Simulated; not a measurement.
# 97Mo nuclear quadrupole resonance in MoS2

Cell: a COD entry whose atoms were relaxed with PBE, the cell held.

```xyz
3
Lattice="1.5815 0.9131 6.1233 -1.5815 0.9131 6.1233 0.0000 -1.8262 6.1233" Properties=species:S:1:pos:R:3 pbc="T T T"
Mo    0.0000    0.0000   -0.0001
S     0.0000    0.0000    4.5612
S     0.0000    0.0000    7.6862
```

Atom numbers follow the list; atoms alike are taken as one site, whose name carries the number of the first.

The numbers come from a DFT calculation (PBE, plane waves and PAW, scalar-relativistic, collinear spin, 420 eV cutoff, Γ-centred 16×16×16 k-points, Fermi–Dirac smearing 0.02 eV). Start moments as typed (μB): 2 on each Mo, none on the rest.

97Mo: I = 5/2, Q = 255.0 mb (year-2017 value). Static lattice, zero field.

Q: The simulated lines lie at 6.85, 13.7 MHz. What are |C_Q|, η and |V_zz| at Mo?

A: For I = 5/2 and η = 0 the lines are 3|C_Q|/20 and twice that; η pulls their ratio below 2. Here |C_Q| = 45.7 MHz, η = 0.00 and |V_zz| = 7.41 × 10²¹ V/m². The calculation gives V_zz negative; the lines don't show the sign. The site has 6 S at 2.40 Å.

An axis of threefold or higher order runs through Mo, so V_zz lies along it and η is zero.

Without spin–orbit coupling (the program notes it for Mo) the gradients can shift by some per cent, and by up to a factor of two, as the program warns. The start moments die out, and the run ends without spin.

Cost: the run behind this (3 atoms in its input) took 3.8 min (wall time) on one thread of Intel Xeon Platinum 8488C (Sapphire Rapids), with a peak memory of 1.2 GiB. Command: `dft run input.yaml --threads 1 --pin off --max-ram 3072MiB --backend cpu --events-out ev --progress --plain --runs-dir out`. The host was shared, and the program was a development build.
